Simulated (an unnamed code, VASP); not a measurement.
One calculation of NbH2, two programs

```
Nb H
1.0
     0.00000    2.25269    2.25269
     2.25269    0.00000    2.25269
     2.25269    2.25269    0.00000
Nb H
1 2
Direct
  0.00000 0.00000 0.00000
  0.25000 0.25000 0.25000
  0.75000 0.75000 0.75000
```

Alike in both runs: functional PBE; dispersion D3(BJ); k mesh 16 × 16 × 16; occupations gaussian, width 0.1 eV; no spin polarisation.

The unnamed code relaxed the structure, and its values are those at the end. VASP's run is a single point on that final structure, the one shown.

```csv
,VASP,unnamed code
version,VASP 6.6.1,unnamed code
potentials or method,"VASP PAW PBE potentials, release 64 (Nb_sv, H)","scalar-relativistic, plane waves, PAW"
plane-wave cutoff (eV),520,420
valence electrons in the cell,15,15
```

The unnamed code gave:

* gap on the k mesh at the Fermi level (eV): none
* pressure (GPa): 0.0

Q: Which values does VASP return?

A: gap on the k mesh at the Fermi level (eV): none; pressure (GPa): -0.5.

A gap of «none» marks a metal or a gap that the smearing closes. With one functional, cell and mesh, what is left measures potentials, basis and numerics.

Caveats: pairwise dispersion overbinds metals, which lowers pressure and volume.

Time and hardware:

|  | unnamed code | VASP |
| --- | --- | --- |
| wall time | 11 s | not given |
| run on | 1 thread | 1 core |
| processor | AMD EPYC 7R43 (Zen 3) | Intel Xeon 6975P-C (Granite Rapids) |
| launch command | `dft run input.yaml --threads 1 --pin off --max-ram 2560MiB --backend cpu --events-out ev --progress --plain --runs-dir out` | `mpirun -np 1 vasp_std > vasp.out` |

Each time is that of a single run on a host shared with other jobs, which can slow it. The unnamed code's time covers its whole relaxation, of 5 steps. The unnamed code was a development build.
